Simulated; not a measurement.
# What DFT gives for ZnSe

```
Zn Se
1.0
     2.01972    3.49826    0.00000
    -2.01972    3.49826    0.00000
     0.00000    0.00000    6.62753
Zn Se
2 2
Cartesian
  0.0000 2.3322 0.0000
  0.0000 4.6643 3.3138
  0.0000 2.3322 2.5516
  0.0000 4.6643 5.8654
```

Level: PBE, no spin polarisation; 420 eV; 7×7×4 Γ-centred mesh; fermi-dirac occupations (width 0.1 eV); the program, fixed geometry.

(1) Where is the largest force?

(2) What do density and ELF say about some of the short contacts?

(3) What is the formation energy?

(4) Give the Bader charges.

(5) Is the cell too large or too small?

(6) Is there a gap, and of what kind?

Origin: a database entry at a rescaled volume.

## Answers

(1) The largest is on Se4 (and as large on other atoms): 0.30 eV/Å, components (0.00, 0.00, -0.30). It makes 108° with the line to a nearest neighbour, Zn1 at 2.45 Å.

(2) Zn–Se at 2.45 Å: least valence density 0.43 e/Å³ and ELF 0.37 there. Both are smooth PAW fields, read partly inside the augmentation spheres.

(3) -0.70 eV an atom against the elements' usual phases (free molecules for gases, crystals otherwise, with no correction for O₂ or N₂), so it is bound against them; other compounds may still compete. Relaxing would lower it.

(4) Bader charges in e: Zn +0.75, Se -0.75. In the mean Zn gives up most and Se takes most.

(5) The pressure is 0.6 GPa (compression positive), so with the atoms held at these fractions the cell would first expand. The principal stresses -0.5, 1.1, 1.1 GPa differ, so its shape would change too.

(6) The gap is 1.24 eV, direct at the points sampled.

Run time: the run behind this (4 atoms in its input) took 38 s of wall time on one thread (processor not recorded). The program was a development build.
